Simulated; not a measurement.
**Band structure of CdTe**

```xyz
4
Lattice="4.6333 0.0000 0.0000 -2.3166 4.0125 0.0000 0.0000 0.0000 7.6024" Properties=species:S:1:pos:R:3 pbc="T T T"
Cd    0.0000    2.6750    0.0028
Cd    2.3166    1.3375    3.8040
Te    0.0000    2.6750    2.8481
Te    2.3166    1.3375    6.6494
```

Atoms are numbered in the order listed.

Structure from Materials Project entry mp-12779 (possibly hypothetical), not relaxed further.

No spin–orbit coupling, which matters for the heavy atoms here.

Theory: DFT, PBE, all-electron LAPW, scalar-relativistic.

The runs use a Γ-centred 8×8×4 k mesh, Fermi–Dirac smearing of 0.01 eV, basis error target 0.5 meV/atom, no spin polarisation.

Points in fractions of the reciprocal vectors of this cell: Γ (0, 0, 0), M (0.5, 0, 0), K (0.333, 0.333, 0), A (0, 0, 0.5), L (0.5, 0, 0.5), H (0.333, 0.333, 0.5). The path joins them by straight lines in the order Γ–M–K–Γ–A–L–H–A–L; legs that retrace an earlier one aren't tabulated. Energies are in eV from the top of the valence band.

(1) Is there a gap, and where are the band edges?

(2) List the levels between -5 and 5 eV at the symmetry points.

Results:

(1) 0.69 eV, direct at Γ.

(2) 
Γ: -4.23, -0.74 (×2), -0.07, 0.00 (×2), 0.69, 1.63, 4.57 (×2), 4.78
M: -4.18, -3.63, -2.55, -1.74, -1.33, -0.73, 2.48, 2.63, 4.12
K: -3.82 (×2), -2.84, -1.83 (×2), -1.65, 3.44, 4.04 (×2)
A: -2.66 (×2), -0.40 (×4), 1.98 (×2)
L: -4.16 (×2), -1.35 (×2), -1.29 (×2), 2.26 (×2), 3.86 (×2)
H: -4.10 (×2), -2.32 (×2), -1.09 (×2), 2.87 (×2)

Run time: the run behind this (4 atoms in its input) took 3.1 min (wall time) on one thread (processor not recorded). The program was a development build.
